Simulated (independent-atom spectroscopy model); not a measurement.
# Ion backscattering of EuP

Material: EuP, density 5.869 g/cm³ (from a DFT-relaxed cell). Simulated ion backscattering from a thin film (Rutherford cross sections with L'Ecuyer screening, mean atomic weights, no energy loss or resonances); ideal resolution, and atoms about as light as the ion give no peak.

Input settings:

```yaml
task: "rbs"
elements: ["Eu", "P"]
counts: [1, 1]
density: 5.869   # g/cm^3
ion: "He"
ion_energy: 2.0   # MeV
scattering_angle: 165   # deg
```

Conditions: 2 MeV ⁴He ions, scattering angle 165°.

```
energy (keV)  assignment  relative intensity  kinematic factor  cross section (b/sr)
        1200           P                 5.6            0.5999                 0.292
        1803          Eu               100.0            0.9016                  5.25
```
